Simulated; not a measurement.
Crystal: NbRu.

```
CELL_PARAMETERS angstrom
3.18400 0.00000 0.00000
0.00000 3.18400 0.00000
0.00000 0.00000 3.18400
ATOMIC_POSITIONS crystal
Ru 0.50000 0.50000 0.50000
Nb 0.00000 0.00000 0.00000
```

| Item | Value |
| --- | --- |
| Program | unnamed code |
| Task | single point |
| Functional | PBE |
| Potentials or basis | built-in PAW |
| Cutoff | 420 eV (not typed: the program's choice for these potentials) |
| k mesh | 8 × 8 × 8 |
| Occupations | fermi-dirac, width 0.05 eV |
| Spin | no spin polarisation |

On this cell: pressure -2.1 GPa; largest force zero by symmetry; band gap on the k mesh none (metal or under the smearing width).

The same run follows on a disturbed copy (atoms moved at random, drawn with an rms of 0.05 Å):

```
Ru Nb
1.0
     3.18400    0.00000    0.00000
     0.00000    3.18400    0.00000
     0.00000    0.00000    3.18400
Ru Nb
1 1
Direct
  0.50359 0.50824 0.50945
  0.00849 0.99990 0.00095
```

What does the disturbed cell give?

The energy (extrapolated to zero smearing) moves by +0.8 meV/atom; pressure -2.0 GPa; largest force 0.082 eV/Å; band gap on the k mesh none (metal or under the smearing width).

Forces on the atoms (eV/Å):
```
Ru   0.032 -0.053 -0.054
Nb  -0.031  0.053  0.054
```

Of two timed runs behind this (PBE single point; inputs of 2 atoms), the shorter took 1.3 s of wall time and the longer 8.4 s, on one thread of Intel Xeon at 2.3 GHz. Launch command: `dft run input.yaml --threads 1 --pin off --max-ram 3584MiB --backend cpu --events-out ev --progress --plain --runs-dir out`. The hosts were shared, so the times are rough. The program was a development build.
